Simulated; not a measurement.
**LaBr3: the cell at several levels of theory**

One table from this session's results is given with a row withheld; the runs are named, their logs left out.

Code: an electronic-structure code. PAW datasets, plane waves, zero pressure. Calculated at 0 K for a non-magnetic cell.

**The system as given**

Space group P6_3/m (No. 176), hexagonal; conventional cell a = 8.054 Å, c = 4.510 Å, 31.67 Å³ an atom. Around La lie 9 Br at 3.10–3.19 Å; around Br lie 3 La at 3.10–3.19 Å.

As a file:

Space group P6_3/m (No. 176). a = 8.054 Å, b = 8.054 Å, c = 4.510 Å, α = 90.00°, β = 90.00°, γ = 120.00°
```
atom  site  symmetry       x       y       z
  La    2c      -6..  0.6667  0.3333  0.7500
  Br    6h       m..  0.6134  0.7002  0.7500
```

The first run:

input.yaml reads:

```yaml
crystal:
  lattice:
    - [8.0539555166, 0.0, 0.0]
    - [-4.0269777583, 6.9749300783, 0.0]
    - [0.0, 0.0, 4.51034726]
  atoms:
    - { symbol: La, position: [0.66666667, 0.33333333, 0.75] }
    - { symbol: La, position: [0.33333333, 0.66666667, 0.25] }
    - { symbol: Br, position: [0.61344322, 0.70019477, 0.75] }
    - { symbol: Br, position: [0.91324845, 0.61344322, 0.25] }
    - { symbol: Br, position: [0.38655678, 0.29980523, 0.25] }
    - { symbol: Br, position: [0.08675155, 0.38655678, 0.75] }
    - { symbol: Br, position: [0.29980523, 0.91324845, 0.75] }
    - { symbol: Br, position: [0.70019477, 0.08675155, 0.25] }
kpoints:
  mp_grid: { grid: [6, 6, 6] }
hamiltonian:
  xc: pbe
scf:
  occupations: { method: fermi_dirac, width: 0.02 }
relax:
  f_tol: 0.005
  cell: {}
output:
  write_density: true
  write_potential: true
  elf: true
  volumetric_format: npy
```

Started as:

```bash
$ dft run input.yaml --threads 2 --pin off --max-ram 29491MiB --backend cpu --events-out ev --progress --plain --runs-dir out
```

Among the steps run: PBE: cell and atoms; r2SCAN: cell and atoms; Relaxing with PBEsol; Relaxation with LDA.

One of the session's tables, all rows but one given; the rest of the session is left out.

```
 level  a (Å)  c (Å)  volume (Å³/atom)
   PBE  8.144  4.502            32.323
r2SCAN  8.077  4.510            31.854
PBEsol  7.926  4.447            30.242
   LDA      ?      ?                 ?
```

Estimate the missing values for LDA.

The run gave: a (Å): 7.794; c (Å): 4.418; volume (Å³/atom): 29.049. In the column «a (Å)» it is the lowest.

From the start to the first minimum the volume moved by +2.1 %. The volume runs from LDA (least) to PBE (most), a spread of 11.3 %, or 3.6 % in length if all axes shared it alike.

Wall times with 8 atoms in the input: LDA relaxation, 43 s; PBE relaxation, 45 s; PBEsol relaxation, 54 s; r2SCAN relaxation, 89 s. They ran on 2 threads of AMD EPYC 7R13 (Zen 3). Each time covers all that its run computed. The hosts were shared, so the times are rough. The program was a development build.
